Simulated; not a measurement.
LuN: single point with PBE

The system is LuN.

```xyz
2
Lattice="0.0000 2.3830 2.3830 2.3830 0.0000 2.3830 2.3830 2.3830 0.0000" Properties=species:S:1:pos:R:3 pbc="T T T"
Lu    0.0000    0.0000    0.0000
N     2.3830    2.3830    2.3830
```

```yaml
Program: an electronic-structure code
Task: single point
Functional: PBE
Potentials_or_basis: built-in PAW
Cutoff: "420 eV (not typed: the program's choice for these potentials)"
k_mesh: 10 × 10 × 10
Occupations: gaussian, width 0.023 eV
Spin: no spin polarisation
```

```yaml
Pressure: -0.5 GPa
```

Levels at points of the mesh, in eV from the Fermi level:
```tsv
k point	band 12	band 13	band 14	band 15	band 16	band 17	band 18	band 19
(0.00, 0.00, 0.00)	-3.23	0.04	0.04	0.04	3.23	3.23	3.23	3.36
(0.00, 0.00, -0.50)	-3.23	-3.23	-2.72	-2.72	5.97	6.66	6.90	6.90
(0.00, -0.50, -0.50)	-3.28	-2.38	-0.62	-0.62	-0.04	7.47	7.55	8.75
```

Wall time 1 s on 2 threads of Arm Neoverse V1 (shared host), peak memory 0.3 GiB.

Caveat: the pressure holds a Pulay correction of +0.4 GPa for the finite cutoff. The run has no spin-orbit coupling, so splittings on Lu are missing.
